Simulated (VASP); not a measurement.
**LiHF2: single point with PBE**

LiHF2:

```
F Li H
1.0
     1.46698    0.84696    4.36669
    -1.46698    0.84696    4.36669
     0.00000   -1.69393    4.36669
F Li H
2 1 1
Cartesian
  0.0000 0.0000 7.6858
  0.0000 0.0000 5.4143
  0.0000 0.0000 0.0000
  0.0000 0.0000 6.5500
```

The cell comes from a database or a generator and needn't be the stable form of this composition.

```json
{
 "Program": "VASP 6.6.1",
 "Task": "single point",
 "Functional": "PBE",
 "Potentials or basis": "VASP PAW PBE potentials, release 54 (F, Li_sv, H)",
 "Cutoff": "520 eV",
 "k mesh": "11 × 11 × 11",
 "Occupations": "gaussian, width 0.05 eV",
 "Spin": "no spin polarisation"
}
```

| Quantity | Value |
| --- | --- |
| Largest force | 0.118 eV/Å |
| Band gap on the k mesh | 8.44 eV, indirect (least direct gap 8.64 eV) |

Forces on the atoms (eV/Å):
```
F    0.000  0.000  0.118
F    0.000  0.000 -0.118
Li   0.000  0.000  0.000
H    0.000  0.000  0.000
```

Levels at points of the mesh, in eV from the valence-band top:
```tsv
k point	band 5	band 6	band 7	band 8	band 9	band 10	band 11	band 12	band 13
(0.00, 0.00, 0.00)	-0.40	-0.40	-0.28	-0.20	-0.20	8.44	13.21	17.26	18.57
```

It took 39 s on 1 thread of Intel(R) Xeon(R) 6975P-C (Granite Rapids) (shared host), peak memory 0.22 GiB.

Caveat: an odd mesh through Γ misses points on the zone boundary, where band edges often lie.
